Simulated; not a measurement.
NaOH (started from an entry of an open crystallographic database) with hydrogen sites as listed, relaxed with r2SCAN+rVV10. Space group P2_1/m (No. 11), monoclinic; a = 3.327 Å, b = 3.469 Å, c = 5.141 Å, β = 101.3° in the conventional setting, 9.70 Å³ an atom. Na is surrounded by 5 O at 2.31–2.50 Å and 3 H at 2.38–2.43 Å; H is surrounded by 1 O at 0.96 Å and 3 Na at 2.38–2.43 Å; O is surrounded by 1 H at 0.96 Å and 5 Na at 2.31–2.50 Å.

The axes x, y and z are those of this cell:
```xyz
6
Lattice="3.3258 0.0000 0.0843 0.0000 3.4691 0.0000 -1.1333 0.0000 5.0142" Properties=species:S:1:pos:R:3 pbc="T T T"
Na    1.3935    2.6018    4.0754
Na    0.7991    0.8673    1.0232
H     2.8812    2.6018    2.1564
H    -0.6887    0.8673    2.9421
O     2.3398    2.6018    1.3605
O    -0.1473    0.8673    3.7381
```

Unstrained: The PBE gap is direct at Γ: 3.609 eV. With r2SCAN the gap is 4.297 eV and direct, at Γ. With HSE06 the gap is 5.371 eV and direct, at Γ. Meshes: PBE 8×8×6, r2SCAN 8×8×6, HSE06 4×4×4. Strains are changes of length per length, and xy shears are angles. After each strain the atoms were relaxed again with r2SCAN+rVV10 within the symmetry that the strain leaves, so tilts or polar shifts that break it weren't tested; points keep the names that they have in the unstrained zone. (Simulation; spin polarisation is off.)

Q: Estimate what uniaxial +1.53 % along y, other directions held does to the gap.

A: PBE: the gap goes from 3.609 to 3.572 eV (-0.037 eV). r2SCAN: the gap goes from 4.297 to 4.261 eV (-0.036 eV). HSE06: the gap goes from 5.371 to 5.327 eV (-0.044 eV).

Q: Estimate what xy shear, engineering strain (angle) +5.79 % does to the gap.

A: PBE: the gap goes from 3.609 to 3.605 eV (-0.004 eV). r2SCAN: the gap goes from 4.297 to 4.291 eV (-0.006 eV). HSE06: the gap goes from 5.371 to 5.365 eV (-0.006 eV).

Q: For epitaxial +5.09 % in the xy plane, how far does the free direction move, and what happens to the gap?

A: The normal strain at zero normal stress is -5.29 %, 1.04 of the in-plane strain with the sign turned. PBE: the gap goes from 3.609 to 3.419 eV (-0.190 eV). r2SCAN: the gap goes from 4.297 to 4.106 eV (-0.191 eV). HSE06: the gap goes from 5.371 to 5.149 eV (-0.222 eV).

The meshes of the hybrids are coarse, so their gaps aren't converged to the digits shown.

Wall time of the runs with 6 atoms in the input: PBE single point (4 runs), 1.9 to 2.8 s each; r2SCAN single point (4 runs), 5.2 to 7.4 s each; HSE06 single point (4 runs), 17 to 23 s each. They ran on 4 threads of Arm Neoverse V2. Launch command: `dft run input.yaml --threads 4 --pin off --max-ram 4608MiB --backend cpu --events-out ev --progress --plain --runs-dir out`. This isn't a like-for-like benchmark. The hosts were shared, and the program was a development build.
